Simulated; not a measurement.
The system is LaTe.

```
CELL_PARAMETERS angstrom
0.00000 3.21800 3.21800
3.21800 0.00000 3.21800
3.21800 3.21800 0.00000
ATOMIC_POSITIONS crystal
La 0.00017 0.99632 0.00490
Te 0.49619 0.50113 0.50066
```

The cell isn't the ideal one: atoms moved at random, drawn with an rms of 0.02 Å.

| Property | Result |
| --- | --- |
| Program | unnamed code |
| Task | relaxation of cell and atoms |
| Functional | PBE |
| Dispersion | D4 |
| Potentials or basis | all-electron LAPW, scalar-relativistic |
| Basis error allowed | 0.001 eV/atom |
| k mesh | 5 × 5 × 5 |
| Occupations | fermi-dirac, width 0.05 eV |
| Spin | no spin polarisation |
| Hubbard terms | La f U = 8 eV |

At the start: volume 33.32 Å³/atom.

**Question.** How do energy, volume and symmetry change on relaxing?

**Answer.** Over 4 steps the energy falls by 6.6 meV/atom and the volume is 34.35 Å³/atom (+3.1 %); space group Fm-3m (No. 225, to 0.05 Å).

The path:
```csv
step,energy change (eV),largest force (eV/Å),volume (Å³)
1,0.0000,0.1565,66.65
2,-0.0053,0.1205,70.31
3,-0.0132,0.0014,68.70
4,-0.0132,0.0014,68.70
```

Final structure:
```
La Te
1.0
    -0.00003    3.25053    3.25076
     3.25082   -0.00009    3.25082
     3.25078    3.25055   -0.00005
La Te
1 1
Cartesian
  0.0049 0.0030 -0.0100
  3.2557 3.2537 3.2407
```

Caveat: the k mesh is thin for a metal, which can move the energy by tens of meV per atom; U is the effective U less J, on atomic orbitals that reach past the spheres; U without spin polarisation on a metal has little footing; pairwise dispersion overbinds metals, which lowers pressure and volume; the U is typed as a test and isn't derived for this compound.

Cost: the PBE+D4+U cell relaxation behind this (2 atoms in its input) took 55 s of wall time on 2 threads of Intel Xeon Platinum 8259CL (Skylake/Cascade Lake), with a peak memory of 0.48 GiB. The command was `dft run input.yaml --threads 2 --pin off --max-ram 6144MiB --backend cpu --events-out ev --progress --plain --runs-dir out`. The host was shared with other jobs. The program was a development build.
